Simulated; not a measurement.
**Al3Ru2: how settings move the results**

One table from this session's results is given with a row withheld; the runs are named, their logs left out.

Program: an electronic-structure code. Level of theory: DFT PBE, scalar-relativistic, plane waves, PAW. These are calculated values, not measurements.

1 further run of the same task is left out (set aside as unsound or not needed).

**Starting point**

The structure is tetragonal, space group I4/mmm (No. 139). Conventional cell: a = 3.078 Å, b = 3.078 Å, c = 14.286 Å, α = 90.00°, β = 90.00°, γ = 90.00°. Al (site symmetry 4/mmm) is surrounded by 8 Ru at 2.65 Å and 2 Al at 2.77 Å. Around Al (site symmetry 4mm) lie 5 Ru at 2.51 to 2.86 Å and 5 Al at 2.70 to 2.77 Å. Around Ru (site symmetry 4mm) lie 9 Al at 2.51 to 2.86 Å.

Structure file:

```xyz
5
Lattice="-1.5389 1.5389 7.1431 1.5389 -1.5389 7.1431 1.5389 1.5389 -7.1431" Properties=species:S:1:pos:R:3 pbc="T T T"
Al    0.0000    0.0000    0.0000
Al    0.0000    0.0000   11.5173
Al    0.0000    0.0000    2.7689
Ru    0.0000    0.0000    8.6556
Ru    0.0000    0.0000    5.6306
```

The structure comes from the Materials Project (structure only); it is used as listed.

**The base input**

File input.yaml:

```yaml
crystal:
  lattice:
    - [-1.538900875, 1.538900875, 7.14310203]
    - [1.538900875, -1.538900875, 7.14310203]
    - [1.538900875, 1.538900875, -7.14310203]
  atoms:
    - { symbol: Al, position: [0.0, 0.0, 0.0] }
    - { symbol: Al, position: [0.80618462, 0.80618462, 0.0] }
    - { symbol: Al, position: [0.19381538, 0.19381538, 0.0] }
    - { symbol: Ru, position: [0.60586857, 0.60586857, 0.0] }
    - { symbol: Ru, position: [0.39413143, 0.39413143, 0.0] }
basis:
  ecutwfc: 420
kpoints:
  mp_grid: { grid: [16, 16, 16] }
hamiltonian:
  xc: pbe
scf:
  occupations: { method: gaussian, width: 0.1 }
output:
  forces: true
  stress: true
  eigenvalues: true
  populations: true
```

It was run beforehand and gave: -2674.6532 eV/atom at zero smearing, pressure 3.97 GPa, largest force 0.082 eV/Å, no gap on the mesh, in 6 SCF cycles and 27 s.

The first run:

File input.yaml:

```yaml
crystal:
  lattice:
    - [-1.538900875, 1.538900875, 7.14310203]
    - [1.538900875, -1.538900875, 7.14310203]
    - [1.538900875, 1.538900875, -7.14310203]
  atoms:
    - { symbol: Al, position: [0.0, 0.0, 0.0] }
    - { symbol: Al, position: [0.80618462, 0.80618462, 0.0] }
    - { symbol: Al, position: [0.19381538, 0.19381538, 0.0] }
    - { symbol: Ru, position: [0.60586857, 0.60586857, 0.0] }
    - { symbol: Ru, position: [0.39413143, 0.39413143, 0.0] }
basis:
  ecutwfc: 150
kpoints:
  mp_grid: { grid: [16, 16, 16] }
hamiltonian:
  xc: pbe
scf:
  occupations: { method: gaussian, width: 0.1 }
output:
  forces: true
  stress: true
  eigenvalues: true
```

On the command line:

```sh
> dft run input.yaml --threads 1 --pin off --max-ram 2560MiB --backend cpu --events-out ev --progress --plain --runs-dir out
```

Steps of the session up to this table: Plane-wave cutoff: 150 eV; Plane-wave cutoff: 200 eV; Plane-wave cutoff set to 250 eV; Plane-wave cutoff: 300 eV; Plane-wave cutoff set to 350 eV; Plane-wave cutoff set to 380 eV; Plane-wave cutoff: 460 eV; Plane-wave cutoff set to 520 eV; Plane-wave cutoff set to 600 eV; Plane-wave cutoff set to 700 eV; Plane-wave cutoff set to 850 eV.

One of the session's tables, all rows but one given; the rest of the session is left out.

It belongs to the step «The sweep of the plane-wave cutoff side by side». 

```
cutoff (eV)  ΔE (meV/atom)  pressure (GPa)  largest change of a force component (eV/Å)
        150          18878            1.83                                       3.272
        200           3706            3.20                                       0.498
        250            668            4.02                                       0.080
        300           88.9            4.64                                       0.022
        350           9.30            4.01                                       0.004
        380           3.26            3.98                                       0.002
        420           1.55            3.97                                       0.001
        460           0.86            3.97                                       0.001
        520           0.30            3.96                                       0.000
        600              ?               ?                                           ?
        700           0.09            3.95                                       0.000
        850           0.00            3.95                                       0.000
```

**Question.** Estimate the row for cutoff (eV) = 600.

Worked estimate for «ΔE (meV/atom)». A straight line through the neighbours (520, 0.30) and (700, 0.09) gives 0.30 + (0.09 − 0.30) × (600 − 520) / (700 − 520) = 0.21; a parabola fitted to 4 rows on both sides gives 0.19.

As computed: ΔE (meV/atom): 0.15; pressure (GPa): 3.95; largest change of a force component (eV/Å): 0.000. In «ΔE (meV/atom)» the line misses by +0.06 and the parabola by +0.04.

Caveats from the session: The settings are coarse, so take the values as rough. Warnings in the runs' records: cutoff below recommended.

Cost: 12 of the runs behind this (PBE single point; inputs of 5 atoms) took 9.2 to 73 s of wall time each (median 24 s), on one thread of Arm Neoverse V1 or Intel Xeon at 2.7 GHz. The hosts were shared, and the program was a development build.
